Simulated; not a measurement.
**MgSe: the effect of functional**

MgSe:

```
CELL_PARAMETERS angstrom
4.13529 0.00000 0.00000
-2.06765 3.58127 0.00000
0.00000 0.00000 6.67756
ATOMIC_POSITIONS crystal
Se 0.33333 0.66667 0.37669
Se 0.66667 0.33333 0.87669
Mg 0.33333 0.66667 0.99831
Mg 0.66667 0.33333 0.49831
```

The cell comes from a database or a generator and needn't be the stable form of this composition.

The cell isn't the ideal one: volume scaled by 0.94.

Alike in all runs:

```yaml
Program: an electronic-structure code
Task: single point
Potentials_or_basis: all-electron LAPW, scalar-relativistic
Cutoff: 217 eV (chosen from the basis error)
Basis_error_allowed: 0.002 eV/atom
k_mesh: 7 × 7 × 4
Occupations: fermi-dirac, width 0.05 eV
Spin: no spin polarisation
```

Problem. One run gave: gap on the mesh 3.66 eV; pressure 3.5 GPa; largest force 0.01 eV/Å. Which functional did it use?
A. LDA
B. PBEsol
C. r2SCAN

Solution. C.

| functional | gap on the mesh (eV) | pressure (GPa) | largest force (eV/Å) |
| --- | --- | --- | --- |
| LDA | 2.67 | 1.3 | 0.01 |
| PBEsol | 2.79 | 3.0 | 0.02 |
| r2SCAN | 3.66 | 3.5 | 0.01 |

Wall-clock times with 4 atoms in the input: LDA single point, 14 s; PBEsol single point, 14 s; r2SCAN single point, 18 s. They ran on 2 threads of Arm Neoverse V2. The times give a sense of scale, and aren't a controlled comparison. The hosts were shared, and the program was a development build.
